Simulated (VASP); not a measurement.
Here is a VASP 6.6.1 calculation.

The input INCAR:

```
PREC     = Accurate       # precision mode
ENCUT    = 600            # plane-wave cutoff, eV
EDIFF    = 1E-6           # SCF threshold, eV
ISMEAR   = 0              # smearing method
SIGMA    = 0.02           # smearing width, eV
LREAL    = False          # projectors in reciprocal space
LASPH    = True           # aspherical terms in the spheres
NELM     = 100            # most SCF steps
ALGO     = Fast           # electronic algorithm
ISIF     = 3              # what is computed and relaxed
LWAVE    = False          # write WAVECAR
LCHARG   = False          # write CHGCAR
GGA      = PE             # functional
IVDW     = 12             # dispersion correction
IBRION   = 2              # ionic algorithm
NSW      = 100            # ionic steps
EDIFFG   = -0.005         # ionic threshold
```

The input KPOINTS:

```
Automatic mesh
0
Gamma
  12 12 2
```

File POSCAR:

```
WS2
1.0
    3.1835163552      0.0000000000      0.0000000000
   -1.5917581776      2.7570060369      0.0000000000
    0.0000000000      0.0000000000     16.9505778900
W S
1 2
Direct
    0.3333333300      0.6666666700      0.0000000000
    0.6666666700      0.3333333300      0.9079994900
    0.6666666700      0.3333333300      0.0920005100
```

Potentials or basis: VASP PAW PBE potentials, release 64 (W_sv, S).

Run with:

```sh
$ cat potpaw_PBE.64/W_sv/POTCAR potpaw_PBE.64/S/POTCAR > POTCAR
$ mpirun -np 1 vasp_std > vasp.out
```

**Question.** What does it give for the space group after relaxing (to 0.05 Å)?

**Answer.** P-6m2 (No. 187).

**Question.** Predict the dispersion energy per atom.

**Answer.** -0.311 eV.

Final structure:
```
W S
1.0
     3.16017    0.00000    0.00000
    -1.58008    2.73679    0.00000
     0.00000    0.00000   17.05681
W S
1 2
Direct
  0.33333 0.66667 0.00000
  0.66667 0.33333 0.90762
  0.66667 0.33333 0.09238
```

The PBE+D3(BJ) cell relaxation behind this (3 atoms in its input) took 4.5 min on one MPI rank of Intel Xeon 6975P-C (Granite Rapids). The host was shared with other jobs, which can slow a run.
